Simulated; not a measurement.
**Cu2Se: pressure against volume**

An exercise on one series of results from a longer session: the logs are not shown, and one member is left open.

Method: DFT LDA, scalar-relativistic.

### The starting structure

It takes space group F-43m (No. 216, cubic). The conventional cell has a = 5.840 Å, b = 5.840 Å, c = 5.840 Å, α = 90.00°, β = 90.00°, γ = 90.00°. Around Cu (site symmetry -43m) lie 4 Cu at 2.53 Å and 4 Se at 2.53 Å. Cu (site symmetry -43m) is surrounded by 4 Cu at 2.53 Å. Around Se (site symmetry -43m) lie 4 Cu at 2.53 Å.

Coordinates:

```
CELL_PARAMETERS angstrom
0.00000 2.92000 2.92000
2.92000 0.00000 2.92000
2.92000 2.92000 0.00000
ATOMIC_POSITIONS crystal
Cu 0.75000 0.75000 0.75000
Cu 0.50000 0.50000 0.50000
Se 0.00000 0.00000 0.00000
```

Atoms are numbered in the order of the input: Cu1, Cu2, Se3.

The first run:

Input file input.yaml:

```yaml
crystal:
  lattice:
    - [0.0, 2.8805357028, 2.8805357028]
    - [2.8805357028, 0.0, 2.8805357028]
    - [2.8805357028, 2.8805357028, 0.0]
  atoms:
    - { symbol: Cu, position: [0.75, 0.75, 0.75] }
    - { symbol: Cu, position: [0.5, 0.5, 0.5] }
    - { symbol: Se, position: [0.0, 0.0, 0.0] }
kpoints:
  mp_grid: { grid: [12, 12, 12] }
  band_path:
    path:
      - [0.0, 0.0, 0.0]
      - [-0.5, -0.5, 0.0]
      - [-0.375, -0.375, 0.25]
      - [-0.375, 0.0, 0.375]
      - [0.0, 0.0, 0.0]
      - [0.0, 0.0, 0.5]
      - [-0.5, -0.25, 0.25]
      - [-0.5, -0.5, 0.0]
    npoints: 5
scf:
  occupations: { method: fermi_dirac, width: 0.05 }
hamiltonian:
  xc: lda
  pseudopotentials: { kind: all_electron, lapw: { basis_error: 0.0005 } }
output:
  forces: true
  stress: true
  eigenvalues: true
```

Launch:

```sh
dft run input.yaml --threads 1 --pin off --max-ram 4096MiB --backend cpu --events-out ev --progress --plain --runs-dir out
```

Steps of the session up to this table: Volume × 0.96, LAPW; Volume × 0.96, PAW; Volume × 0.96, crystal datasets; Volume × 0.99, LAPW; Volume × 0.99, PAW; Volume × 0.99, crystal datasets; Volume × 1.02, LAPW; Volume × 1.02, PAW; Volume × 1.02, crystal datasets; Volume × 1.06, LAPW; Volume × 1.06, PAW; Volume × 1.06, crystal datasets.

One table of the session follows, with a row left open; its other results are not shown here.

It belongs to the step «The equation of state». 

| method | volume (Å³/atom) | pressure (GPa) |
| --- | --- | --- |
| LAPW | 15.934 | -7.07 |
| LAPW | 16.432 | -9.39 |
| LAPW | 16.930 | -11.29 |
| LAPW | 17.594 | -13.29 |
| PAW | 15.934 | -7.06 |
| PAW | 16.432 | ? |
| PAW | 16.930 | -11.29 |
| PAW | 17.594 | -13.28 |
| crystal datasets | 15.934 | -7.07 |
| crystal datasets | 16.432 | -9.39 |
| crystal datasets | 16.930 | -11.29 |
| crystal datasets | 17.594 | -13.29 |

Estimate the missing values for PAW, 16.432.

As computed: pressure (GPa): -9.38. In the column «pressure (GPa)» it lies between crystal datasets, 16.432 (-9.39) and LAPW, 15.934 (-7.07).

Limits of these values: Warnings in the runs' records: crystal datasets made.

Cost: 12 timed runs behind this (inputs of 3 atoms) took 15 s to 2.4 min of wall time each (median 29 s), on one thread of Arm Neoverse V1. The hosts were shared, and the program was a development build.
